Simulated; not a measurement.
Runs of the program on NiO. It takes space group Fm-3m (No. 225, cubic). The conventional cell has a = 4.172 Å, b = 4.172 Å, c = 4.172 Å, α = 90.00°, β = 90.00°, γ = 90.00°. Ni (site symmetry m-3m) has 6 O at 2.09 Å as nearest neighbours. O (site symmetry m-3m) has 6 Ni at 2.09 Å as nearest neighbours.

| level | pressure (GPa) | moment (μB) |
| --- | --- | --- |
| r2SCAN | 2.5 | 2.00 |
| PBE | 6.3 | (b) |
| PBEsol | -6.8 | (c) |
| LDA | -19.8 | (a) |

Alike in all rows: task band structure; potentials or basis all-electron LAPW, scalar-relativistic; spin collinear, ferromagnetic start; cell as given; k mesh 11 × 11 × 11; cutoff (eV) 378; smearing fermi-dirac 0.05 eV; basis error allowed 0.001 eV/atom.

Estimate the missing entries.

(a) 0.30; (b) 1.78; (c) 1.48.

Caveats: a cell with one magnetic atom can't hold antiferromagnetic order, which such compounds often take (some runs).

Wall time of the runs with 2 atoms in the input: PBEsol band structure, 15 s; PBE band structure, 16 s; r2SCAN band structure, 30 s; LDA band structure, 56 s. They ran on 2 threads of Arm Neoverse V2. This isn't a like-for-like benchmark. The hosts were shared, and the program was a development build.
